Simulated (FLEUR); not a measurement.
# Zr (P6_3/mmc) in FLEUR: further runs

The runs below take Zr through equation of state, with LDA.

Everything below comes from runs of FLEUR MaX-R8.1 (later development tree). Logs are shortened: lines on timing, memory, paths and dates and some standing lists are left out, and cuts for length are marked.

**1. The structure**

It takes space group P6_3/mmc (No. 194, hexagonal). The conventional cell has a = 3.232 Å, b = 3.232 Å, c = 5.147 Å, α = 90.00°, β = 90.00°, γ = 120.00°. Around Zr (site symmetry -6m2) lie 12 Zr at 3.18 to 3.23 Å.

**2. Equation of state, LDA, 21.88 Å³/atom (volume scaled by 0.94)**

The input, inp.xml:

```xml
<?xml version="1.0" encoding="UTF-8" standalone="no"?>
<fleurInput fleurInputVersion="0.39">
   <comment>
      Zr                                                                                                  
   </comment>
   <calculationSetup>
      <cutoffs Kmax="4.1" Gmax="12.7" GmaxXC="12.7" numbands="0"/>
      <scfLoop itmax="60" minDistance="0.00001" maxIterBroyd="15" imix="Anderson" alpha="0.05" precondParam="0.0" spinf="2.0" sdNocoIR="T"/>
      <coreElectrons ctail="T" frcor="F" kcrel="0" coretail_lmax="0"/>
      <xcFunctional name="vwn" relativisticCorrections="F"/>
      <magnetism jspins="1"/>
      <soc l_soc="F" theta="0.0" phi="0.0" spav="F"/>
      <expertModes spex="0" secvar="F"/>
      <geometryOptimization l_f="F" forcealpha="1.0" forcemix="BFGS" epsdisp="0.00001" epsforce="0.00001"/>
      <ldaU l_linMix="F" mixParam="0.05" spinf="1.0"/>
   </calculationSetup>
   <cell>
      <bzIntegration valenceElectrons="24.0" mode="hist" fermiSmearingEnergy="0.00183747">
         <kPointListSelection listName="default-1"/>
         <!-- k-points included here -->
         <xi:include xmlns:xi="http://www.w3.org/2001/XInclude" href="kpts.xml"> </xi:include>
      </bzIntegration>
      <!-- symmetry operations included here -->
      <xi:include xmlns:xi="http://www.w3.org/2001/XInclude" href="sym.xml"> </xi:include>
      <bulkLattice scale="0.9795861087">
         <bravaisMatrix>
            <row-1>    6.1075948347072000     0.0000000000000000     0.0000000000000000</row-1>
            <row-2>   -3.0537974173536000     5.2893322828198945     0.0000000000000000</row-2>
            <row-3>    0.0000000000000000     0.0000000000000000     9.7264203633161994</row-3>
         </bravaisMatrix>
      </bulkLattice>
   </cell>
   <atomSpecies>
      <species name="Zirconium (Zr)" element="Zr" atomicNumber="40">
         <mtSphere radius="2.66" gridPoints="879" logIncrement="0.015"/>
         <atomicCutoffs lmax="10" lnonsphr="10"/>
         <electronConfig flipSpins="F">
            <coreConfig>(1s1/2) (2s1/2) (2p1/2) (2p3/2) (3s1/2) (3p1/2) (3p3/2) (3d3/2) (3d5/2)</coreConfig>
            <valenceConfig>(4s1/2) (4p1/2) (4p3/2) (5s1/2) (4d3/2) (4d5/2)</valenceConfig>
            <stateOccupation state="(4d3/2)" spinUp="0.400000" spinDown="0.400000"/>
            <stateOccupation state="(4d5/2)" spinUp="0.600000" spinDown="0.600000"/>
         </electronConfig>
         <energyParameters s="5" p="5" d="4" f="4"/>
         <lo type="SCLO" l="0" n="4" eDeriv="0"/>
         <lo type="SCLO" l="1" n="4" eDeriv="0"/>
         <lo type="SCLO" l="1" n="4" eDeriv="1"/>
         <lo type="SCLO" l="2" n="4" eDeriv="2"/>
         <lo type="SCLO" l="3" n="4" eDeriv="2"/>
      </species>
   </atomSpecies>
   <atomGroups>
      <atomGroup species="Zirconium (Zr)">
         <relPos label="                   1">-1.000/3.000 1.000/3.000 -1.000/4.000</relPos>
         <relPos label="                   2">1.000/3.000 -1.000/3.000 1.000/4.000</relPos>
         <force calculate="T" relaxXYZ="TTT"/>
      </atomGroup>
   </atomGroups>
   <output dos="F" band="F" slice="F">
      <checks vchk="F" cdinf="F"/>
      <bandDOS minEnergy="-.5*Htr" maxEnergy="0.5*Htr" sigma="0.015" storeEVData="T"/>
      <vacuumDOS vacdos="F" integ="F" star="F" nstars="0" locx1="0.0" locy1="0.0" locx2="0.0" locy2="0.0" nstm="0" tworkf="0.0"/>
      <unfoldingBand unfoldBand="F" supercellX="1" supercellY="1" supercellZ="1"/>
      <plotting iplot="0" polar="F">
         <plot TwoD="T" vec1="  1.0  0.0  0.0" vec2="  0.0  1.0  0.0" vec3="  0.0  0.0  1.0" zero="  0.0  0.0  0.0" file="plot"/>
      </plotting>
      <chargeDensitySlicing numkpt="0" minEigenval="0.0" maxEigenval="0.0" nnne="0" pallst="F"/>
      <specialOutput eonly="F"/>
      <moessbauerParams electricFieldGradient="T" isomerShift="T" coreHyperfine="T" valenceHyperfine="T"/>
      <magneticCircularDichroism mcd="F" energyLo="-10.0" energyUp="0.0"/>
   </output>
  <!-- We include the file relax.xml here to enable relaxations (see documentation) -->
  <xi:include xmlns:xi="http://www.w3.org/2001/XInclude" href="relax.xml"> <xi:fallback/> </xi:include>
</fleurInput>
```

Potentials or basis: all-electron, FLAPW.

Command:

```console
inpgen -f crystal.txt -profile fastHighL
# inp.xml edited to the form shown
fleur_MPI
```

Output:

```text
Welcome to FLEUR        (www.flapw.de)
      MaX-Release 8.1          (www.max-centre.eu)

 ========== k-point set info ==========
 Selected k-point list: default-1
 k-point list type: mesh
 9 x 9 x 5
 Number of k points: 36

 ------------Calculation Setup---------------------------
 Number of MPI-tasks      :            1
 Number of PE/node        :            1
 Number of OMP-threads    :            1
 Most efficient MPI parallelization for:
           1           2           3           4           6           9          12          18          36
 Additional eigenvalue parallelization possible
 Number of basis functions:          421
 Approximate size of matrices (H+S) per k-point:         0.003 GB
 --------------------------------------------------------
 Iteration:     1   Distance:       4.55820475 me/bohr^3
 Iteration:     2   Distance:       4.20471811 me/bohr^3
 Iteration:     3   Distance:       1.40655372 me/bohr^3
 Iteration:     4   Distance:       0.38015806 me/bohr^3
 Iteration:     5   Distance:       0.32159580 me/bohr^3
 Iteration:     6   Distance:       0.03575444 me/bohr^3
 Iteration:     7   Distance:       0.03687196 me/bohr^3
 Iteration:     8   Distance:       0.00413206 me/bohr^3
 Iteration:     9   Distance:       0.00054304 me/bohr^3
 Iteration:    10   Distance:       0.00048307 me/bohr^3
 Iteration:    11   Distance:       0.00003811 me/bohr^3
 Iteration:    12   Distance:       0.00000953 me/bohr^3

 ********************************************************************
 Run finished successfully
 Stop message:
   all done
 ********************************************************************
```

out.xml (last iteration):

```text
<iteration numberForCurrentRun="   12" overallNumber="   12">
         <energyParameters units="Htr">
            <atomicEP atomType="1" spin="1" branch="5s" branchLowest="-1.33" branchHighest="2.08" value="0.3089016045"/>
            <atomicEP atomType="1" spin="1" branch="5p" branchLowest="-0.48" branchHighest="2.69" value="0.4224201107"/>
            <atomicEP atomType="1" spin="1" branch="4d" branchLowest="-5.78" branchHighest="0.84" value="0.4190407751"/>
            <atomicEP atomType="1" spin="1" branch="4f" branchLowest="-9.99" branchHighest="2.16" value="0.6741701772"/>
            <loAtomicEP atomType="1" spin="1" branch="4s" branchLowest="-14.18" branchHighest="-1.33" value="-1.3627106652"/>
            <loAtomicEP atomType="1" spin="1" branch="4p" branchLowest="-11.01" branchHighest="-0.48" value="-0.5609352104"/>
            <loAtomicEP atomType="1" spin="1" branch="4p" branchLowest="-11.01" branchHighest="-0.48" value="-0.5609352104"/>
            <loAtomicEP atomType="1" spin="1" branch="4d" branchLowest="-5.78" branchHighest="0.84" value="0.4181108677"/>
            <loAtomicEP atomType="1" spin="1" branch="4f" branchLowest="-9.99" branchHighest="2.16" value="0.6741724333"/>
         </energyParameters>
         <eigenvalues>
            <eigenvaluesAt spin="1" ikpt="1" k_x="0.00000000" k_y="0.00000000" k_z="0.00000000">
                      -1.3694249619       -1.3619823617       -0.5865347049       -0.5474556214       -0.5474556214
                      -0.5411039150       -0.5411039150       -0.5409080708        0.2050043055        0.2982068345
                       0.4468611238        0.4468611238        0.4533113622        0.4713703503        0.4745291425
                       0.4745291425        0.4971826275        0.4971826275        0.5890945704
            </eigenvaluesAt>
            <eigenvaluesAt spin="1" ikpt="2" k_x="0.00000000" k_y="0.00000000" k_z="0.20000000">
                      -1.3687293174       -1.3627085200       -0.5824738270       -0.5468562829       -0.5468562829
                      -0.5456065678       -0.5417177577       -0.5417177577        0.2180351802        0.2981102597
                       0.4413987104        0.4413987104        0.4436251107        0.4482949848        0.4652479994
                       0.4652479994        0.5158990240        0.5158990240        0.5921984289
            </eigenvaluesAt>
            <eigenvaluesAt spin="1" ikpt="3" k_x="0.00000000" k_y="0.00000000" k_z="0.40000000">
                      -1.3668931719       -1.3645936862       -0.5715786127       -0.5575244551       -0.5452798774
                      -0.5452798774       -0.5433172199       -0.5433172199        0.2516124546        0.2861842966
                       0.4193637373        0.4239532708        0.4396731689        0.4396731689        0.4490673995
                       0.4490673995        0.5525562157        0.5525562157        0.5836431292
            </eigenvaluesAt>
            <eigenvaluesAt spin="1" ikpt="4" k_x="0.00000000" k_y="0.11111111" k_z="0.00000000">
                      -1.3687617391       -1.3617091969       -0.5848508669       -0.5512087919       -0.5486745782
                      -0.5449705482       -0.5416441931       -0.5415875145        0.2185289260        0.3103624724
                       0.4217872594        0.4423871119        0.4595515256        0.4623983550        0.4735649993
                       0.4859247251        0.4860932467        0.4864495104        0.5975761481
            </eigenvaluesAt>
         </eigenvalues>
         <bandgap value="0.0291057377" units="eV"/>
         <sumValenceSingleParticleEnergies value="-9.3752447331" units="Htr"/>
         <FermiEnergy value="0.4164918670" units="Htr"/>
         <valenceDensity>
            <mtCharges spin="1">
               <mtCharge atomType="1" total="10.2100253" s="2.3013476" p="6.0849096" d="1.7969651" f="0.0234890"/>
            </mtCharges>
            <spinDependentCharge spin="1" total="24.0000000" interstitial="3.5799494" mtSpheres="20.4200506"/>
            <totalCharge value="24.0000000000"/>
         </valenceDensity>
         <coreStates atomType="     1" atomicNumber=" 40" spin="1" kinEnergy="   3644.2385341778" eigValSum="  -2120.0233950954" lostElectrons=" 0.000002">
            <state n="1" l="0" j="0.5" energy="-653.1741462046" weight="1.0000000000"/>
            <state n="2" l="0" j="0.5" energy="-89.9533797291" weight="1.0000000000"/>
            <state n="2" l="1" j="0.5" energy="-82.3516529485" weight="1.0000000000"/>
            <state n="2" l="1" j="1.5" energy="-79.2019942879" weight="2.0000000000"/>
            <state n="3" l="0" j="0.5" energy="-14.1809242019" weight="1.0000000000"/>
            <state n="3" l="1" j="0.5" energy="-11.3497306905" weight="1.0000000000"/>
            <state n="3" l="1" j="1.5" energy="-10.8475155404" weight="2.0000000000"/>
            <state n="3" l="2" j="1.5" energy="-5.8356687264" weight="2.0000000000"/>
            <state n="3" l="2" j="2.5" energy="-5.7438355545" weight="3.0000000000"/>
         </coreStates>
         <allElectronCharges>
            <spinDependentCharge spin="1" total="80.0000000" interstitial="3.5799532" mtSpheres="76.4200468"/>
            <totalCharge value="79.9999999937"/>
         </allElectronCharges>
         <moessbauerParams unitsHFF="kG" unitsIS="e/bohr^3" unitsEFG="Htr/bohr^2">
            <coreIsomerShift atomType="1" isTotal="74885.36550">
               <shell n="1" l="0" isomerShift="66344.27906"/>
               <shell n="2" l="0" isomerShift="7171.46366"/>
               <shell n="2" l="1" isomerShift="104.21931"/>
               <shell n="3" l="0" isomerShift="1246.43840"/>
               <shell n="3" l="1" isomerShift="18.96506"/>
               <shell n="3" l="2" isomerShift="0.00000"/>
            </coreIsomerShift>
            <isomerShift atomType="1" nucleusRadius="0.0001063" averageDensity="75097.10456"/>
            <electricFieldGradient atomType="1" VXX="-0.26017" VYY="-0.26017" VZZ="0.52034" asymParam="0.00000">
            </electricFieldGradient>
         </moessbauerParams>
         <totalEnergy                                    value="    -7190.6534066968" units="Htr">
            <sumOfEigenvalues                            value="    -4249.4220349239">
               <coreElectrons value="-4240.0467901907"/>
               <valenceElectrons value="-9.3752447331"/>
            </sumOfEigenvalues>
            <densityCoulombPotentialIntegral value="-11384.9145253111"/>
            <densityEffectivePotentialIntegral value="-11677.6138900021"/>
            <chargeDenXCDenIntegral value="-220.8477008147"/>
            <FockExchangeEnergyValence value="0.0000000000"/>
            <FockExchangeEnergyCore value="0.0000000000"/>
            <atomTypeDependentContributions atomType="1">
               <electronNucleiInteractionDifferentMTs value="8664.1587414766"/>
               <MadelungTerm value="-41.3815568282"/>
            </atomTypeDependentContributions>
            <tkbTimesEntropy value="0.0006454742"/>
            <freeEnergy value="-7190.6540521710"/>
            <extrapolationTo0K value="-7190.6537294339"/>
         </totalEnergy>
         <densityConvergence units="me/bohr^3">
            <chargeDensity spin="1" distance="0.0000095283"/>
         </densityConvergence>
      </iteration>
```

It took 19 s on 1 thread of Intel Xeon Platinum 8488C (Sapphire Rapids), shared host; peak memory 0.06 GiB.

What came out:

```yaml
Free_energy: -195667.6648 eV
Band_gap_on_the_k_mesh: none (metal or under the smearing width)
Valence_electrons_inside_the_program's_atomic_spheres: Zr 10.21 (radii Zr 2.66 bohr)
```

**3. Equation of state, LDA, 22.35 Å³/atom (volume scaled by 0.96)**

Edit inp.xml of step 2 so:

```diff
@@ -24,3 +24,3 @@
       <xi:include xmlns:xi="http://www.w3.org/2001/XInclude" href="sym.xml"> </xi:include>
-      <bulkLattice scale="0.9795861087">
+      <bulkLattice scale="0.9864848297">
          <bravaisMatrix>
```

Potentials or basis: all-electron, FLAPW.

Command:

```console
inpgen -f crystal.txt -profile fastHighL
# inp.xml edited to the form shown
fleur_MPI
```

Wall time 20 s (1 thread of Intel Xeon Platinum 8488C (Sapphire Rapids), shared host); peak memory 0.06 GiB.

It converged, with:

```
Free energy                                           : -195667.6566 eV
Band gap on the k mesh                                : none (metal or under the smearing width)
Valence electrons inside the program's atomic spheres : Zr 10.17 (radii Zr 2.66 bohr)
```

**4. Equation of state, LDA, 23.28 Å³/atom**

Edit inp.xml of step 3 so:

```diff
@@ -24,3 +24,3 @@
       <xi:include xmlns:xi="http://www.w3.org/2001/XInclude" href="sym.xml"> </xi:include>
-      <bulkLattice scale="0.9864848297">
+      <bulkLattice scale="1.0000000000">
          <bravaisMatrix>
```

Command:

```console
inpgen -f crystal.txt -profile fastHighL
# inp.xml edited to the form shown
fleur_MPI
```

It took 23 s on 1 thread of Intel Xeon Platinum 8488C (Sapphire Rapids), shared host; peak memory 0.06 GiB.

The run converged. Its results:

```
Free energy                                           : -195667.6059 eV
Band gap on the k mesh                                : none (metal or under the smearing width)
Valence electrons inside the program's atomic spheres : Zr 10.11 (radii Zr 2.66 bohr)
```

**5. Equation of state, LDA, 24.21 Å³/atom (volume scaled by 1.04)**

Edit inp.xml of step 4 so:

```diff
@@ -24,3 +24,3 @@
       <xi:include xmlns:xi="http://www.w3.org/2001/XInclude" href="sym.xml"> </xi:include>
-      <bulkLattice scale="1.0000000000">
+      <bulkLattice scale="1.0131594038">
          <bravaisMatrix>
```

Command:

```console
inpgen -f crystal.txt -profile fastHighL
# inp.xml edited to the form shown
fleur_MPI
```

It took 25 s on 1 thread of Intel Xeon Platinum 8488C (Sapphire Rapids), shared host; peak memory 0.06 GiB.

The run converged. Its results:

```
Free energy                                           : -195667.5161 eV
Band gap on the k mesh                                : none (metal or under the smearing width)
Valence electrons inside the program's atomic spheres : Zr 10.05 (radii Zr 2.66 bohr)
```

**6. Equation of state, LDA, 24.68 Å³/atom (volume scaled by 1.06)**

Edit inp.xml of step 5 so:

```diff
@@ -24,3 +24,3 @@
       <xi:include xmlns:xi="http://www.w3.org/2001/XInclude" href="sym.xml"> </xi:include>
-      <bulkLattice scale="1.0131594038">
+      <bulkLattice scale="1.0196128224">
          <bravaisMatrix>
```

Potentials or basis: all-electron, FLAPW.

Command:

```console
inpgen -f crystal.txt -profile fastHighL
# inp.xml edited to the form shown
fleur_MPI
```

Wall time 26 s (1 thread of Intel Xeon Platinum 8488C (Sapphire Rapids), shared host); peak memory 0.07 GiB.

Results (log left out):

```
Free energy                                           : -195667.4586 eV
Band gap on the k mesh                                : none (metal or under the smearing width)
Valence electrons inside the program's atomic spheres : Zr 10.03 (radii Zr 2.66 bohr)
```

**7. Equation of state, LDA**

Potentials or basis: all-electron, FLAPW.

This step only gathers the single runs of the series.

Results:

| Quantity | Value |
| --- | --- |
| Equilibrium volume | 21.81 Å³/atom (rough: see the caveat) |
| Bulk modulus at fixed shape and positions | 105 GPa (rough) |

Energy against volume, from the lowest point:
```tsv
volume (Å³/atom)	energy (meV/atom)
21.884	0.00
22.350	4.11
23.281	29.42
24.212	74.33
24.678	103.09
```

Caveat: the minimum lies near or beyond the end of the volumes run; the cell was scaled at fixed shape and fractional positions, which overstates the stiffness of a crystal with free parameters, most of all of layers and chains.
